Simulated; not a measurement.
K3HS2O8: ⁴¹K nuclear quadrupole resonance

Cell: a measured structure from the Crystallography Open Database (COD), ions relaxed with PBE at fixed cell.

Space group C2/c (No. 15); a = 14.7008, b = 5.6810, c = 9.7776 Å, β = 103.05°.

| site | Wyckoff | site symmetry | x | y | z |
| --- | --- | --- | --- | --- | --- |
| K1 | 4e | 2 | 0.5000 | 0.7481 | 0.7500 |
| K3 | 8f | 1 | 0.3082 | 0.2704 | 0.8480 |
| H | 4b | -1 | 0.5000 | 0.0000 | 0.5000 |
| S | 8f | 1 | 0.3835 | 0.2249 | 0.5371 |
| O13 | 8f | 1 | 0.3450 | 0.0182 | 0.5975 |
| O17 | 8f | 1 | 0.8707 | 0.9462 | 0.6095 |
| O21 | 8f | 1 | 0.3466 | 0.2402 | 0.3830 |
| O25 | 8f | 1 | 0.4908 | 0.1828 | 0.5603 |

One atom of each set is listed; the run and its k-mesh use a cell of 28 atoms with edges of 7.88, 7.88, 9.78 Å.

Level of theory: DFT, PBE, plane waves and PAW, scalar-relativistic, 420 eV cutoff, Γ-centred 4×4×2 k-points, Fermi–Dirac smearing 0.02 eV.

⁴¹K: I = 3/2, Q = 73.40 mb (year-2017 value). Static lattice, zero field.

Problem. Predict the zero-field ⁴¹K lines of each site.

Solution. For I = 3/2 there is one line, ν = (|C_Q|/2)(1 + η²/3)^½.

```
site  atoms  V_zz (10²¹ V/m²)  C_Q (MHz)     η  line frequencies (MHz)
  K1      2             -1.87      -3.32  0.27                    1.68
  K3      4              0.76       1.35  0.29                   0.687
```

Problem. And for 39K (I = 3/2, Q = 60.30 mb) on K1?

Solution. C_Q scales with Q to -2.73 MHz, with lines at 1.38 MHz.

Cost: the run behind this (28 atoms in its input) took 3.5 min (wall time) on one thread of Arm Neoverse V2. Launch command: `dft run input.yaml --threads 1 --pin off --max-ram 3072MiB --backend cpu --events-out ev --progress --plain --runs-dir out`. The host was shared with other jobs. The program was a development build.
